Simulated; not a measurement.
# Step by step: YHg, atoms shaken at random, then relaxed with the cell

The calculation used DFT, LDA, PAW with the program's default frozen-core files, scalar-relativistic.

Command: `dft run input.yaml --threads 1 --pin off --max-ram 2048MiB --backend cpu --events-out ev --progress --plain --runs-dir out` The run took about 33 s on 1 thread of a shared machine.

```yaml
crystal:
  lattice:
    - [3.68, 0.0, 0.0]
    - [0.0, 3.68, 0.0]
    - [0.0, 0.0, 3.68]
  atoms:
    - { symbol: "Y", position: [0.51159721, 0.4961469, 0.48500442] }
    - { symbol: Hg, position: [-0.0715582, 0.01082173, 0.0251867] }
kpoints:
  mp_grid: { grid: [6, 6, 6] }
scf:
  occupations: { method: fermi_dirac, width: 0.05 }
hamiltonian:
  xc: lda
  pseudopotentials: { kind: paw }
output:
  forces: true
  stress: true
  efg: { contact_densities: true }
  write_density: true
  write_potential: true
  elf: true
  volumetric_format: npy
relax:
  f_tol: 0.01
  max_steps: 80
  cell: {}
```

Spin polarisation is left out, and whether a magnetic state lies lower isn't shown here.

Spin–orbit coupling is left out, though it moves levels of the heavy atoms by tenths of an eV or more.

The geometry is COD entry 1538589, unchecked; take it as a test cell. The listed cell was then made from it by scaling, straining or moving an atom.

The cutoff is 420 eV; energies and pressures of the walk include the program's estimate of the Pulay term. The PAW files were made with PBE; their cores are remade for this functional.

Each frame lists the cell vectors (Å), then Cartesian positions (Å) and forces (eV/Å). Free energies count from the first step, -17269.1681 eV.

The walk took 5 evaluations in all; steps that aren't listed are left out.

Step 1: E = 0.0 meV, P = -1.38 GPa

```
cell 3.6800 0.0000 0.0000 0.0000 3.6800 0.0000 0.0000 0.0000 3.6800
Y     1.8827    1.8258    1.7848    -0.585   0.157   0.393
Hg   -0.2633    0.0398    0.0927     0.585  -0.157  -0.393
```

Step 2:

```
cell 3.5996 -0.0046 -0.0143 -0.0046 3.6017 0.0006 -0.0143 0.0006 3.6012
Y     1.7136    1.8091    1.8054
Hg   -0.1392    0.0151    0.0260
```

Step 3: E = -136.5 meV, P = -0.82 GPa

```
cell 3.6350 0.0004 0.0007 0.0004 3.6345 -0.0005 0.0007 -0.0005 3.6348
Y     1.7005    1.8308    1.8389     0.038  -0.004  -0.013
Hg   -0.1005    0.0117    0.0156    -0.039   0.004   0.013
```

Task: Give the energy and forces of step 2.

Result: E = -128.6 meV, P = 1.60 GPa
```
Y     1.7136    1.8091    1.8054    -0.164   0.011   0.032
Hg   -0.1392    0.0151    0.0260     0.164  -0.011  -0.032
```

Task: How does the relaxation end?

Result: It converges, with a = 3.623 Å, b = 3.623 Å, c = 3.623 Å, α = 90.00°, β = 90.00°, γ = 90.00° (conventional cell, space group Pm-3m). The last solve (on a basis chosen afresh for the final cell, so its energy is not quite comparable) gives E = -137.9 meV, P = -0.02 GPa:
```
cell 3.6226 0.0000 -0.0001 0.0000 3.6224 0.0000 -0.0001 0.0000 3.6226
Y     1.7025    1.8238    1.8298     0.001   0.000   0.000
Hg   -0.1084    0.0126    0.0184    -0.001   0.000   0.000
```
